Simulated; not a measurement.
**HgF (I4/mmm), one atom moved over a plane**

All numbers below come from DFT r2SCAN, scalar-relativistic, plane waves, PAW. The runs took a 500 eV cutoff, a Γ-centred 10×10×10 mesh and Gaussian smearing (0.05 eV). Spin–orbit coupling is left out, which can shift energies with elements as heavy as these. No spin polarisation. Energies are free energies at this smearing, counted from the undisturbed cell; pressure is positive in compression.

The undisturbed cell (as given, not relaxed at this level; it stands at 0.2 GPa, and it needn't be the usual structure):

```xyz
4
Lattice="-1.8300 1.8300 5.4500 1.8300 -1.8300 5.4500 1.8300 1.8300 -5.4500" Properties=species:S:1:pos:R:3 pbc="T T T"
Hg    0.0000    0.0000    1.2099
Hg    0.0000    0.0000    9.6901
F     0.0000    0.0000    3.5207
F     0.0000    0.0000    7.3793
```

Atom 3 (F) is moved by p along (1.000, 0.000, 0.000) and q along (0.000, 0.000, 1.000) (Å), all else fixed. Points are written (p, q).

Energy above the undisturbed cell in eV/cell (a dash: not computed):

```
 p \ q  -0.300  -0.150  0.000  0.150  0.300
-0.300    0.07       ?   0.08      ?   0.39
 0.000    0.01       –   0.00      –   0.31
 0.300    0.07       ?   0.08      ?   0.39
```

**Question.** Fill in the withheld energies.

**Answer.** (-0.300, -0.150): 0.00; (-0.300, 0.150): 0.22; (0.300, -0.150): 0.00; (0.300, 0.150): 0.22.

Time and hardware: 8 of the runs behind this (r2SCAN single point; inputs of 4 atoms) took 45 s to 2.5 min of wall time each (median 2.3 min), on one thread of Arm Neoverse V1. Launch command: `dft run input.yaml --threads 1 --pin off --max-ram 2560MiB --backend cpu --events-out ev --progress --plain --runs-dir out`. The hosts were shared with other jobs. The program was a development build.
